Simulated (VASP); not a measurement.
# ZrPbO3 (Amm2) in VASP: Born charges and dielectric tensor with PBEsol

Aim: the Born charges and dielectric tensor of ZrPbO3 with PBEsol.

Program: VASP 6.6.1. These are calculated values, not measurements. Logs are shortened: lines on timing, memory, paths and dates and some standing lists are left out, and cuts for length are marked.

## Step 1: The crystal as given

Symmetry: Amm2, No. 38, orthorhombic system. The conventional cell has a = 4.117 Å, b = 5.862 Å, c = 5.993 Å, α = 90.00°, β = 90.00°, γ = 90.00°. Zr (site symmetry mm2) is surrounded by 6 O at 2.02 to 2.20 Å. Around Pb (site symmetry mm2) lie 5 O at 2.36 to 2.64 Å. O (site symmetry m) has 2 Zr at 2.02 to 2.20 Å as nearest neighbours. O (site symmetry mm2) has 2 Zr at 2.08 Å and 1 Pb at 2.36 Å as nearest neighbours.

The cell comes from a database or a generator and needn't be the stable form of this composition.

## Step 2: Born charges and dielectric tensor, PBEsol

INCAR reads:

```
SYSTEM = ZrPbO3
  PREC = Accurate
  ENCUT = 600
  EDIFF = 1E-8
  ISMEAR = 0
  SIGMA = 0.02
  LREAL = .FALSE.
  LASPH = .TRUE.
  NELM = 80
  ALGO = Fast
  ISIF = 2
  LWAVE = .FALSE.
  LCHARG = .FALSE.
  GGA = PS
  LEPSILON = .TRUE.
  IBRION = 8
  NSW = 1
```

KPOINTS reads:

```
Automatic mesh
0
G
  6 6 6
  0 0 0
```

POSCAR reads:

```
ZrPbO3
1.0
    4.1172500000      0.0000000000      0.0000000000
    0.0000000000      2.9310000000      2.9962600000
    0.0000000000     -2.9310000000      2.9962600000
Zr Pb O
1 1 3
Direct
    0.5000000000      0.5079900000      0.5079900000
    0.0000000000      0.9507700000      0.9507700000
    0.5000000000      0.0288800000      0.5617800000
    0.5000000000      0.5617800000      0.0288800000
    0.0000000000      0.5575800000      0.5575800000
```

Potentials or basis: VASP PAW PBE potentials, release 64 (Zr_sv, Pb_d, O).

Launch:

```console
$ cat potpaw_PBE.64/Zr_sv/POTCAR potpaw_PBE.64/Pb_d/POTCAR potpaw_PBE.64/O/POTCAR > POTCAR
$ mpirun -np 1 vasp_std > vasp.out
```

OUTCAR:

```text
SYSTEM = ZrPbO3
   PREC = Accurate
   ENCUT = 600
   EDIFF = 1E-8
   ISMEAR = 0
   LREAL = .FALSE.
   LASPH = .TRUE.
   NELM = 80
   ISIF = 2
   GGA = PS
   LEPSILON = .TRUE.
   IBRION = 8
   NSW = 1

 ion  position               nearest neighbor table
   1  0.500  0.508  0.508-   3 2.02   4 2.02   5 2.08   5 2.08   3 2.20   4 2.20   2 3.36   2 3.36
                             2 3.60   2 3.60   2 3.60   2 3.60   2 3.92   2 3.92
   2  0.000  0.951  0.951-   5 2.36   4 2.64   3 2.64   3 2.64   4 2.64   5 3.00   5 3.00   1 3.36
                             1 3.36   1 3.60   1 3.60   1 3.60   1 3.60   1 3.92   1 3.92
   3  0.500  0.029  0.562-   1 2.02   1 2.20   2 2.64   2 2.64
   4  0.500  0.562  0.029-   1 2.02   1 2.20   2 2.64   2 2.64
   5  0.000  0.558  0.558-   1 2.08   1 2.08   2 2.36   2 3.00   2 3.00

  LATTYP: Found a base centered orthorhombic cell.
 ALAT       =     5.8620000000
 B/A-ratio  =     1.0222654384
 C/A-ratio  =     0.7023626749

  Lattice vectors:

 A1 = (   0.0000000000,   2.9310000000,  -2.9962600000)
 A2 = (   0.0000000000,   2.9310000000,   2.9962600000)
 A3 = (   4.1172500000,   0.0000000000,   0.0000000000)

Analysis of symmetry for initial positions (statically):
=====================================================================
 Subroutine PRICEL returns:
 Original cell was already a primitive cell.

 Routine SETGRP: Setting up the symmetry group for a
 base centered orthorhombic supercell.

 Subroutine GETGRP returns: Found  4 space group operations
 (whereof  4 operations were pure point group operations)
 out of a pool of  8 trial point group operations.

The static configuration has the point symmetry C_2v.

Analysis of symmetry for dynamics (positions and initial velocities):
=====================================================================
 Subroutine PRICEL returns:
 Original cell was already a primitive cell.

 Routine SETGRP: Setting up the symmetry group for a
 base centered orthorhombic supercell.

 Subroutine GETGRP returns: Found  4 space group operations
 (whereof  4 operations were pure point group operations)
 out of a pool of  8 trial point group operations.

The dynamic configuration has the point symmetry C_2v.

 Subroutine INISYM returns: Found  4 space group operations
 (whereof  4 operations are pure point group operations),
 and found     1 'primitive' translations

----------------------------------------------------------------------------------------

                                     Primitive cell

  volume of cell :      72.3157

  direct lattice vectors                    reciprocal lattice vectors
     4.117250000  0.000000000  0.000000000     0.242880563  0.000000000  0.000000000
     0.000000000  2.931000000  2.996260000     0.000000000  0.170590242  0.166874704
     0.000000000 -2.931000000  2.996260000     0.000000000 -0.170590242  0.166874704

  length of vectors
     4.117250000  4.191459768  4.191459768     0.242880563  0.238638215  0.238638215

[... 928 lines left out ...]
 -----------------------------------------------------------------------------
    -5.55712  0.00000  0.00000
     0.00000  0.48383  0.00000
     0.00000  0.00000  5.79177

 MACROSCOPIC STATIC DIELECTRIC TENSOR (including local field effects in DFT)
 ------------------------------------------------------
           6.328079     0.000000     0.000000
           0.000000     6.192038     0.000000
           0.000000     0.000000     5.860357
 ------------------------------------------------------

 PIEZOELECTRIC TENSOR (including local field effects)  for field in x, y, z        (e  Angst)
          XX          YY          ZZ          XY          YZ          ZX
  --------------------------------------------------------------------------------
  x     0.00000     0.00000     0.00000     0.00000     0.00000     0.74088
  y     0.00000     0.00000     0.00000     0.00000     1.28133     0.00000
  z    -0.12508     0.61129     1.71706     0.00000     0.00000     0.00000

 PIEZOELECTRIC TENSOR (including local field effects)  for field in x, y, z        (C/m^2)
          XX          YY          ZZ          XY          YZ          ZX
  --------------------------------------------------------------------------------
  x     0.00000     0.00000     0.00000     0.00000     0.00000     0.16414
  y     0.00000     0.00000     0.00000     0.00000     0.28388     0.00000
  z    -0.02771     0.13543     0.38042     0.00000     0.00000     0.00000

 BORN EFFECTIVE CHARGES (including local field effects) (in |e|, cummulative output)
 ---------------------------------------------------------------------------------
 ion    1
    1     5.62298     0.00000     0.00000
    2     0.00000     5.99726     0.00000
    3     0.00000     0.00000     5.55234
 ion    2
    1     3.94014     0.00000     0.00000
    2     0.00000     3.23615     0.00000
    3     0.00000     0.00000     3.10660
 ion    3
    1    -2.49420     0.00000     0.00000
    2     0.00000    -3.63710    -1.23652
    3     0.00000    -1.24822    -3.04415
 ion    4
    1    -2.49420     0.00000     0.00000
    2     0.00000    -3.63710     1.23652
    3     0.00000     1.24822    -3.04415
 ion    5
    1    -4.57473     0.00000     0.00000
    2     0.00000    -1.95921     0.00000
    3     0.00000     0.00000    -2.57063

 INTERNAL STRAIN TENSOR FOR ION    5 for displacements in x,y,z  (eV/Angst):
          X           Y           Z          XY          YZ          ZX
  --------------------------------------------------------------------------------
  x     0.00000     0.00000     0.00000     0.00000     0.00000     0.90763
  y     0.00000     0.00000     0.00000     0.00000     0.96415     0.00000
  z    -5.55712     0.48383     5.79177     0.00000     0.00000     0.00000

 SECOND DERIVATIVES (NOT SYMMETRIZED)
 ------------------------------------
               1X          1Y          1Z          2X          2Y          2Z          3X          3Y          3Z          4X          4Y          4Z          5X          5Y          5Z
  1X   -11.469580    0.000000    0.000000    2.561065    0.000000    0.000000    0.213368    0.000000    0.000000    0.213368    0.000000    0.000000    8.481780    0.000000    0.000000
  1Y     0.000000  -11.454066    0.000000    0.000000    3.211334    0.000000    0.000000    4.109645    3.469817    0.000000    4.109645   -3.469817    0.000000    0.023442    0.000000
  1Z     0.000000    0.000000  -11.944712    0.000000    0.000000    3.133154    0.000000    3.783551    4.244658    0.000000   -3.783551    4.244658    0.000000    0.000000    0.322243
  2X     2.564872    0.000000    0.000000   -0.630530    0.000000    0.000000   -1.385287    0.000000    0.000000   -1.385287    0.000000    0.000000    0.836232    0.000000    0.000000
  2Y     0.000000    3.217402    0.000000    0.000000   -2.431889    0.000000    0.000000   -0.106292    0.196886    0.000000   -0.106292   -0.196886    0.000000   -0.572929    0.000000
  2Z     0.000000    0.000000    3.142889    0.000000    0.000000   -6.632359    0.000000    0.160893    0.580440    0.000000   -0.160893    0.580440    0.000000    0.000000    2.328590
  3X     0.206016    0.000000    0.000000   -1.385160    0.000000    0.000000   -2.056021    0.000000    0.000000    0.154049    0.000000    0.000000    3.081117    0.000000    0.000000
  3Y     0.000000    4.116681    3.758198    0.000000   -0.110635    0.157056    0.000000   -9.605522   -5.520945    0.000000    4.265777   -0.154722    0.000000    1.333699    1.760412
  3Z     0.000000    3.460939    4.223576    0.000000    0.201712    0.575628    0.000000   -5.528083   -8.206392    0.000000    0.157181    1.894864    0.000000    1.708251    1.512325
  4X     0.206016    0.000000    0.000000   -1.385160    0.000000    0.000000    0.154049    0.000000    0.000000   -2.056021    0.000000    0.000000    3.081117    0.000000    0.000000
  4Y     0.000000    4.116681   -3.758198    0.000000   -0.110635   -0.157056    0.000000    4.265777    0.154722    0.000000   -9.605522    5.520945    0.000000    1.333699   -1.760412
  4Z     0.000000   -3.460939    4.223576    0.000000   -0.201712    0.575628    0.000000   -0.157181    1.894864    0.000000    5.528083   -8.206392    0.000000   -1.708251    1.512325
  5X     8.466088    0.000000    0.000000    0.833210    0.000000    0.000000    3.076016    0.000000    0.000000    3.076016    0.000000    0.000000  -15.451331    0.000000    0.000000
  5Y     0.000000    0.020767    0.000000    0.000000   -0.576789    0.000000    0.000000    1.331435    1.704629    0.000000    1.331435   -1.704629    0.000000   -2.106848    0.000000
  5Z     0.000000    0.000000    0.337257    0.000000    0.000000    2.322760    0.000000    1.762826    1.514714    0.000000   -1.762826    1.514714    0.000000    0.000000   -5.689445

 Eigenvectors and eigenvalues of the dynamical matrix
 ----------------------------------------------------

   1 f  =   16.736212 THz   105.156723 2PiTHz  558.259951 cm-1    69.215381 meV
             X         Y         Z           dx          dy          dz
      2.058625  0.000000  3.044140     0.000000   -0.000000    0.184727
      0.000000  0.000000  5.697508     0.000000    0.000000   -0.003607
      2.058625 -1.561930  1.769771     0.000000   -0.585122   -0.333922
      2.058625  1.561930  1.769771     0.000000    0.585122   -0.333922
      0.000000  0.000000  3.341309    -0.000000   -0.000000    0.241081
[... 105 lines left out ...]
  15 f/i=    2.139497 THz    13.442858 2PiTHz   71.365949 cm-1     8.848246 meV
             X         Y         Z           dx          dy          dz
      2.058625  0.000000  3.044140    -0.363817   -0.000000   -0.000000
      0.000000  0.000000  5.697508     0.578798   -0.000000   -0.000000
      2.058625 -1.561930  1.769771    -0.481723   -0.000000   -0.000000
      2.058625  1.561930  1.769771    -0.481723   -0.000000   -0.000000
      0.000000  0.000000  3.341309    -0.261756   -0.000000   -0.000000

--------------------------------------------------------------------------------------------------------

 MACROSCOPIC STATIC DIELECTRIC TENSOR IONIC CONTRIBUTION
 ------------------------------------------------------
           5.464301     0.000000     0.000000
           0.000000    70.020659     0.000000
           0.000000     0.000000    16.364945
 ------------------------------------------------------

 ELASTIC MODULI CONTR FROM IONIC RELAXATION (kBar)
 Direction    XX          YY          ZZ          XY          YZ          ZX
 --------------------------------------------------------------------------------
 XX        -506.2406     38.3252   -244.7810      0.0000      0.0000      0.0000
 YY          38.3252   -241.9761   -239.0677      0.0000      0.0000      0.0000
 ZZ        -244.7810   -239.0677   -828.4634      0.0000      0.0000      0.0000
 XY           0.0000      0.0000      0.0000    -17.9736      0.0000     -0.0000
 YZ           0.0000      0.0000      0.0000      0.0000   -566.6961     -0.0000
 ZX           0.0000      0.0000      0.0000     -0.0000     -0.0000    -83.7980
 --------------------------------------------------------------------------------

 PIEZOELECTRIC TENSOR IONIC CONTR  for field in x, y, z        (C/m^2)
          XX          YY          ZZ          XY          YZ          ZX
  --------------------------------------------------------------------------------
  x     0.00000     0.00000    -0.00000    -0.00000    -0.00000     0.40034
  y    -0.00000     0.00000    -0.00000     0.00000    -4.74428    -0.00000
  z     0.35146    -1.67988    -2.17915     0.00000     0.00000     0.00000
```

It took 64 min on 1 thread of Intel Xeon 6975P-C (Granite Rapids), shared host; peak memory 0.75 GiB.

Results:

```
Band gap on the k mesh                                  : 2.58 eV, indirect (least direct gap 2.83 eV)
Electronic dielectric tensor (diagonal)                 : 6.33, 6.19, 5.86
Born charges (mean of the diagonal)                     : Zr +5.72; Pb +3.43; O -3.06, -3.03 e
Highest phonon frequency at Γ, LO-TO splitting left out : 558 cm⁻¹
Most unstable mode                                      : 71i cm⁻¹
```

Levels at points of the mesh, in eV from the valence-band top:
```csv
k point,band 18,band 19,band 20,band 21,band 22,band 23,band 24,band 25,band 26
"(0.00, 0.00, 0.00)",-1.34,-1.33,-1.31,-1.22,-0.71,3.41,3.93,4.13,5.37
"(0.50, 0.00, 0.00)",-1.85,-1.76,-1.35,-0.75,0.00,3.09,4.27,4.88,5.00
"(0.00, 0.50, 0.00)",-1.75,-1.72,-1.23,-0.84,-0.24,2.58,3.74,5.15,5.27
"(0.50, 0.50, 0.00)",-2.54,-2.18,-1.26,-0.94,-0.52,4.44,4.70,4.87,5.52
"(0.00, 0.50, 0.50)",-2.69,-2.27,-1.19,-1.04,-0.32,4.44,4.65,4.79,5.37
"(0.50, 0.50, 0.50)",-3.81,-3.43,-0.58,-0.45,-0.24,5.83,5.90,5.98,6.45
```

Phonon frequencies in cm⁻¹ (negative: imaginary):
| q point | frequencies |
| --- | --- |
| (0.000, 0.000, 0.000) | -71 0 0 0 73 139 174 194 195 211 253 298 505 545 558 |

Electronic dielectric tensor:
```
6.33 0.00 0.00
0.00 6.19 0.00
0.00 0.00 5.86
```

Born effective charge tensors (e):
atom 1, Zr
```
5.62 0.00 0.00
0.00 6.00 0.00
0.00 0.00 5.55
```
atom 2, Pb
```
3.94 0.00 0.00
0.00 3.24 0.00
0.00 0.00 3.11
```
atom 3, O
```
-2.49  0.00  0.00
 0.00 -3.64 -1.24
 0.00 -1.25 -3.04
```
atom 4, O
```
-2.49  0.00  0.00
 0.00 -3.64  1.24
 0.00  1.25 -3.04
```
atom 5, O
```
-4.57  0.00  0.00
 0.00 -1.96  0.00
 0.00  0.00 -2.57
```

Caveat: some modes are imaginary; spin-orbit coupling is left out, which as a rule narrows the gap of such compounds by several tenths of an eV.
